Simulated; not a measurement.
Single points with PBE, PAW, spin-restricted, at the geometries given.

Problem. Rank them by formation energy per atom at these unrelaxed geometries, against the elements' usual phases, most negative first.
A.
Ba3As2 (420 eV, 5×5×5 mesh on the cell that ran, as a rule the primitive one, fermi-dirac 0.1 eV)
Space group Pn-3m:1 (No. 224). a = 7.447 Å, b = 7.447 Å, c = 7.447 Å, α = 90.00°, β = 90.00°, γ = 90.00°
| atom | site | symmetry | x | y | z |
| --- | --- | --- | --- | --- | --- |
| Ba | 6d | -42.m | 0.0000 | 0.5000 | 0.5000 |
| As | 4b | .-3m | 0.2500 | 0.2500 | 0.2500 |
B.
LuAl2Ge2 (420 eV, 9×9×5 mesh on the cell that ran, as a rule the primitive one, fermi-dirac 0.1 eV)
Space group P-3m1 (No. 164). a = 4.153 Å, b = 4.153 Å, c = 6.604 Å, α = 90.00°, β = 90.00°, γ = 120.00°
| atom | site | symmetry | x | y | z |
| --- | --- | --- | --- | --- | --- |
| Al | 2d | 3m. | 0.3333 | 0.6667 | 0.6415 |
| Lu | 1a | -3m. | 0.0000 | 0.0000 | 0.0000 |
| Ge | 2d | 3m. | 0.3333 | 0.6667 | 0.2514 |
C.
MoH2 (420 eV, 13×13×13 mesh on the cell that ran, as a rule the primitive one, fermi-dirac 0.1 eV)
```
H Mo
1.0
    -1.58861    1.58861    2.12295
     1.58861   -1.58861    2.12295
     1.58861    1.58861   -2.12295
H Mo
2 1
Direct
  0.75000 0.25000 0.50000
  0.25000 0.75000 0.50000
  0.00000 0.00000 0.00000
```

Solution. A (-0.84 eV), B (-0.33 eV), C (0.08 eV).

Origins: LuAl2Ge2, a database entry at a rescaled volume; Ba3As2, a known structure type with other elements, at an estimated volume; MoH2, a known structure type with other elements, at an estimated volume.

Run times: 3 timed runs behind this (inputs of 3 to 10 atoms) needed 17 s to 2 min of wall time each, on one thread (processor not recorded). Launch command of the longest: `dft run input.yaml --threads 1 --pin off --max-ram 2560MiB --backend cpu --events-out ev --progress --plain --runs-dir out`. The program was a development build.
